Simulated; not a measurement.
HfO2 with an O vacancy: Gradients around a point defect

Defect: an O vacancy, cell charge +2, 23 atoms; a supercell of HfO2 (fluorite type, Fm-3m) built from a Materials Project structure (computed, not necessarily an observed phase), with the ions relaxed around the defect (PBE).

Space group F-43m (No. 216); a = 10.0643 Å.

| site | Wyckoff | site symmetry | x | y | z |
| --- | --- | --- | --- | --- | --- |
| Hf1 | 16e | .3m | 0.3779 | 0.1221 | 0.3779 |
| Hf4 | 16e | .3m | 0.8803 | 0.8803 | 0.6197 |
| O9 | 24f | 2.mm | 0.0000 | 0.7516 | 0.0000 |
| O15 | 4c | -43m | 0.2500 | 0.2500 | 0.2500 |
| O16 | 4a | -43m | 0.5000 | 0.0000 | 0.5000 |
| O17 | 24g | 2.mm | 0.7500 | 0.9773 | 0.7500 |
| O23 | 4b | -43m | 0.0000 | 0.5000 | 0.0000 |

One atom of each set is listed; the run and its k-mesh use a cell of 23 atoms with edges of 7.12, 7.12, 7.12 Å.

The vacancy sits at fractional position (0.7500, 0.7500, 0.7500).

Level of theory: DFT, PBE, plane waves and PAW, scalar-relativistic, 420 eV cutoff, Γ-centred 3×3×3 k-points, Fermi–Dirac smearing 0.01 eV, cell charge +2.

C_Q = eQV_zz/h, which is 24.18 MHz for Q = 1 b and V_zz = 10²¹ V/m²; η = (V_xx − V_yy)/V_zz.

Moments used: Q(177Hf) = 3365 mb; Q(17O) = -25.58 mb.

Q: List the sites by distance from the defect with their parameters.

A: The run is not spin-polarised.

```csv
site,atoms alike,distance (Å),V_zz (10²¹ V/m²),η,C_Q (MHz)
Hf4,4,2.27,20.6,0.00,1673
O17,6,2.29,3.65,0.04,-2.26
O9,6,3.56,-2.05,0.43,1.27
Hf1,4,4.16,-4.36,0.00,-355
O16,1,4.36,0.00,–,0
O23,1,4.36,0.00,–,0
O15,1,5.03,0.00,–,0
```

In the pure host every site is cubic and has no gradient, so all of these come from the defect and its images.

The defect repeats with the cell of 23 atoms, so it feels its images. O9, Hf1, O16, O23 and O15 lie about as near to a second image as to the first, so V_zz and η there (zeros too) aren't those beside a lone defect. This high-symmetry form of HfO2 is unstable when cold, to shifts of the oxygen columns, towards the tetragonal form. The symmetry of the cell holds that distortion back, wholly or in part, and it would change the field gradients, the more the larger the distortion. A uniform background compensates the cell's charge. Without spin–orbit coupling the gradients at and beside Hf can be off by some per cent, at some sites by more. The cell keeps the host's lattice, and with the defect in it the PBE pressure is 15 GPa (in a charged cell this depends on the convention for the mean potential).

Run time: the run behind this (23 atoms in its input) took 2.8 min of wall time on one thread of Arm Neoverse V1, with a peak memory of 0.74 GiB. Command: `dft run input.yaml --threads 1 --pin off --max-ram 3072MiB --backend cpu --events-out ev --progress --plain --runs-dir out`. The machine was shared with other jobs. The program was a development build.
